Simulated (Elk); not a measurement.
The system is CuI (Marshite).

```
I Cu
1.0
     0.00000    3.03150    3.03150
     3.03150    0.00000    3.03150
     3.03150    3.03150    0.00000
I Cu
1 1
Cartesian
  0.0000 0.0000 0.0000
  4.5473 4.5473 4.5473
```

Base run:

- Program: Elk 11.2.3 (patched build)
- Functional: PBE
- Potentials or basis: APW+lo converged
- rgkmax: 10
- k mesh: 8 × 8 × 8
- Occupations: fermi-dirac, width 0.05 eV
- Spin: no spin polarisation

Its results: band gap on the k mesh 1.12 eV, direct.

Task: The run is repeated on the same cell with these changes: functional from PBE to PBEsol; muffin-tin radii from I 2.42, Cu 2.23 bohr to Cu 2.23, I 2.42 bohr. What comes out?

Result: Band gap on the k mesh 1.01 eV, direct.

Caveats: spin-orbit coupling is left out, which moves the levels of the heavy elements.

A k mesh can miss the band edges.

Not every run made on this cell is shown here.

Wall times with 2 atoms in the input: PBE single point, 2.4 min on 4 threads of Arm Neoverse V1; PBEsol single point, 3 min on 4 threads of AMD EPYC 7571. Launch command: `OMP_NUM_THREADS=4 elk`. Each time covers all that its run computed. The hosts were shared, so the times are rough.
